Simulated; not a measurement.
P2W:

```
CELL_PARAMETERS angstrom
4.25000 -1.58400 0.00000
4.25000 1.58400 0.00000
-3.66134 0.00000 6.50659
ATOMIC_POSITIONS crystal
W 0.15820 0.15820 0.70650
W 0.84180 0.84180 0.29350
P 0.40120 0.40120 0.60320
P 0.59880 0.59880 0.39680
P 0.86200 0.86200 0.97590
P 0.13800 0.13800 0.02410
```

| Item | Value |
| --- | --- |
| Program | unnamed code |
| Task | relaxation of cell and atoms |
| Functional | PBEsol |
| Potentials or basis | built-in PAW |
| Cutoff | 420 eV (not typed: the program's choice for these potentials) |
| k mesh | 9 × 9 × 4 |
| Occupations | fermi-dirac, width 0.05 eV |
| Spin | no spin polarisation |
| Hubbard terms | W d U = 4 eV |

At the start: volume 14.60 Å³/atom.

Q: How do energy, volume and symmetry change on relaxing?

A: It ends after 7 steps and the volume is 14.39 Å³/atom (-1.4 %); space group C2/m (No. 12, to 0.05 Å).

The path:
```tsv
step	energy change (eV)	largest force (eV/Å)	volume (Å³)
1	0.0000	0.2003	87.60
2	-0.0153	0.0878	86.02
3	-0.0163	0.0576	86.37
4	-0.0174	0.0265	86.37
5	-0.0175	0.0138	86.35
6	-0.0175	0.0027	86.36
7	-0.0172	0.0027	86.36
```

Final structure:
```cif
data_structure
_symmetry_space_group_name_H-M 'P 1'
_symmetry_Int_Tables_number 1
_cell_length_a 4.5068
_cell_length_b 4.5068
_cell_length_c 7.4530
_cell_angle_alpha 117.288
_cell_angle_beta 117.288
_cell_angle_gamma 40.850
_cell_volume 86.36
loop_
_atom_site_label
_atom_site_type_symbol
_atom_site_fract_x
_atom_site_fract_y
_atom_site_fract_z
_atom_site_occupancy
W1 W 0.15867 0.15867 0.70667 1
W2 W 0.84133 0.84133 0.29333 1
P1 P 0.39920 0.39920 0.59952 1
P2 P 0.60080 0.60080 0.40048 1
P3 P 0.86190 0.86190 0.97584 1
P4 P 0.13810 0.13810 0.02416 1
```

Caveat: the plane-wave basis is chosen anew once the cell has moved, so the energies of steps on either side of that aren't comparable; U without spin polarisation on a metal has little footing; the PAW data sets come from PBE, with cores solved anew for the run's functional, which leaves a small shift of forces and pressure; the U is typed as a test and isn't derived for this compound.

Cost: the PBEsol+U cell relaxation behind this (6 atoms in its input) needed 46 s (wall time) on 2 threads of Intel Xeon Platinum 8488C (Sapphire Rapids), with a peak memory of 0.74 GiB. Command: `dft run input.yaml --threads 2 --pin off --max-ram 5632MiB --backend cpu --events-out ev --progress --plain --runs-dir out`. The host was shared with other jobs. The program was a development build.
